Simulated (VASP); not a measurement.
Input of a VASP 6.6.1 run:

INCAR

```
SYSTEM = MgCdTe2
ALGO     = Fast           ! electronic algorithm
EDIFF    = 1E-6           ! SCF threshold, eV
ENCUT    = 520            ! plane-wave cutoff, eV
GGA      = PS             ! functional
ISIF     = 2              ! what is computed and relaxed
ISMEAR   = 0              ! smearing method
LASPH    = .TRUE.         ! aspherical terms in the spheres
LCHARG   = .FALSE.        ! write CHGCAR
LREAL    = .FALSE.        ! projectors in reciprocal space
LWAVE    = .FALSE.        ! write WAVECAR
NBANDS   = 36             ! bands
NELM     = 100            ! most SCF steps
PREC     = Accurate       ! precision mode
SIGMA    = 0.1            ! smearing width, eV
```

The input KPOINTS:

```
k-points
0
G
  4 4 4
  0 0 0
```

File POSCAR:

```
MgCdTe2
1.0
   -3.2563325000      3.2563325000      6.5214971400
    3.2563325000     -3.2563325000      6.5214971400
    3.2563325000      3.2563325000     -6.5214971400
Mg Cd Te
2 2 4
Direct
    0.7500000000      0.2500000000      0.5000000000
    0.0000000000      0.0000000000      0.0000000000
    0.2500000000      0.7500000000      0.5000000000
    0.5000000000      0.5000000000      0.0000000000
    0.6307905200      0.6250000000      0.5057905200
    0.1192094800      0.1250000000      0.4942094800
    0.8750000000      0.3692094800      0.9942094800
    0.3750000000      0.8807905200      0.0057905200
```

Potentials or basis: VASP PAW PBE potentials, release 64 (Mg, Cd, Te).

The run is started by

```sh
$ cat potpaw_PBE.64/Mg/POTCAR potpaw_PBE.64/Cd/POTCAR potpaw_PBE.64/Te/POTCAR > POTCAR
$ mpirun -np 1 vasp_std > vasp.out
```

Question: Predict the band gap on the k mesh.

Answer: 1.42 eV, direct.

Question: Predict the largest force.

Answer: 0.094 eV/Å.

Question: Estimate the pressure.

Answer: -0.8 GPa.

Forces in eV/Å, atoms in the order of the input:
```
Mg   0.000  0.000  0.000
Mg   0.000  0.000  0.000
Cd   0.000  0.000  0.000
Cd   0.000  0.000  0.000
Te   0.000 -0.094  0.000
Te   0.000  0.094  0.000
Te   0.094  0.000  0.000
Te  -0.094  0.000  0.000
```

Caveat: the PAW data sets were made with another functional, which shifts forces and pressure a little; spin-orbit coupling is left out, which moves the levels of the heavy elements. A hybrid or GW would open this gap; PBEsol tends to underestimate it.

Time and hardware: the PBEsol single point behind this (8 atoms in its input) needed 2.3 min of wall time on one MPI rank of AMD EPYC 9R14 (Zen 4). The host was shared with other jobs.
